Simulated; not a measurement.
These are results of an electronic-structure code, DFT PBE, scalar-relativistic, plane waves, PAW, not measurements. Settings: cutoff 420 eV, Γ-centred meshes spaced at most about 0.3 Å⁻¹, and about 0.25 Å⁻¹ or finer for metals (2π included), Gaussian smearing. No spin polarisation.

Temperature and zero-point effects are left out.

Two relaxed structures of Li₃Pb:

A.

```cif
data_structure
_symmetry_space_group_name_H-M 'Fm-3m'
_symmetry_Int_Tables_number 225
_cell_length_a 6.6982
_cell_length_b 6.6982
_cell_length_c 6.6982
_cell_angle_alpha 90.000
_cell_angle_beta 90.000
_cell_angle_gamma 90.000
_cell_volume 300.52
loop_
_atom_site_label
_atom_site_type_symbol
_atom_site_symmetry_multiplicity
_atom_site_Wyckoff_symbol
_atom_site_fract_x
_atom_site_fract_y
_atom_site_fract_z
_atom_site_occupancy
Li1 Li 4 b 0.50000 0.00000 0.00000 1
Li2 Li 8 c 0.25000 0.75000 0.75000 1
Pb1 Pb 4 a 0.00000 0.00000 0.00000 1
```

B.

```cif
data_structure
_symmetry_space_group_name_H-M 'Pm-3n'
_symmetry_Int_Tables_number 223
_cell_length_a 5.3711
_cell_length_b 5.3711
_cell_length_c 5.3711
_cell_angle_alpha 90.000
_cell_angle_beta 90.000
_cell_angle_gamma 90.000
_cell_volume 154.95
loop_
_atom_site_label
_atom_site_type_symbol
_atom_site_symmetry_multiplicity
_atom_site_Wyckoff_symbol
_atom_site_fract_x
_atom_site_fract_y
_atom_site_fract_z
_atom_site_occupancy
Li1 Li 6 d 0.25000 0.50000 0.00000 1
Pb1 Pb 2 a 0.00000 0.00000 0.00000 1
```

Problem. Which is lower in energy, and by how much?

Solution. A is lower, by 52 meV/atom. A has the BiF3 (D0_3) type, space group Fm-3m (No. 225), 18.8 Å³/atom and no gap on its mesh; B has the A15 type, space group Pm-3n (No. 223), 19.4 Å³/atom and no gap. Counting all near atoms (those within 1.25 times the shortest distance at each site; a plus sign parts nearer from farther groups), A has Li 8+6, Pb 8+6 and B has Li 2+12, Pb 12. The denser one is the lower, and pressure would at first widen the difference. In A, Li on a site of symmetry m-3m is surrounded by 8 Li at 2.90 Å and 6 Pb at 3.35 Å; Li on a site of symmetry -43m is surrounded by 4 Li at 2.90 Å, 4 Pb at 2.90 Å and 6 Li at 3.35 Å; Pb is surrounded by 8 Li at 2.90 Å and 6 Li at 3.35 Å. In B, Li is surrounded by 2 Li at 2.69 Å, 4 Pb at 3.00 Å and 8 Li at 3.29 Å; Pb has 12 Li at 3.00 Å. Origin: A, reached from a cell as deposited in COD, among other starts; B, invented. Shaken at random and relaxed again, B falls into a cell with space group R-3c (No. 167), 12 meV/atom lower, so it is a saddle point or a shallow minimum.

These runs have no spin–orbit coupling, which can matter for Pb. Cells without such a test can be saddle points.
